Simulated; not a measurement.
# Single run: ThB₆

The input file (plane waves):

```yaml
crystal:
  lattice:
    - [4.06977, 0.0, 0.0]
    - [0.0, 4.06977, 0.0]
    - [0.0, 0.0, 4.06977]
  atoms:
    - { symbol: B, position: [0.197, 0.5, 0.5] }
    - { symbol: B, position: [0.5, 0.197, 0.5] }
    - { symbol: B, position: [0.803, 0.5, 0.5] }
    - { symbol: B, position: [0.5, 0.803, 0.5] }
    - { symbol: B, position: [0.5, 0.5, 0.197] }
    - { symbol: B, position: [0.5, 0.5, 0.803] }
    - { symbol: Th, position: [0.0, 0.0, 0.0] }
  symmetry: { tolerance: 0.0003 }
kpoints:
  mp_grid: { grid: [5, 5, 5], shift: [0, 0, 0], kspacing: 0.3 }
magnetization:
  spin_polarized: false
scf:
  occupations: { method: fermi_dirac }
  max_iter: 75
hamiltonian:
  pseudopotentials: { kind: paw }
  xc: pbe
basis:
  ecutwfc: 420
output:
  forces: true
  stress: true
  eigenvalues: true
```

The command:

```bash
dft run input.yaml --threads 1 --pin off --max-ram 2560MiB --backend cpu --events-out ev --progress --plain --runs-dir out
```

Origin of the cell: a database entry, scaled a little.

Output:

```
Error: invalid value for `kpoints.mp_grid.kspacing`: mutually exclusive with `grid` — set one or the other
```

Task: What went wrong?

Result: It holds a mesh and a spacing together: `kpoints.mp_grid.kspacing` typed as 0.3. The input was rejected before any iteration.

Timing: the run behind this (7 atoms in its input) lasted 0.06 s of wall time on one thread of Arm Neoverse V2, with a peak memory of 0.077 GiB. The host was shared with other jobs. The program was a development build.
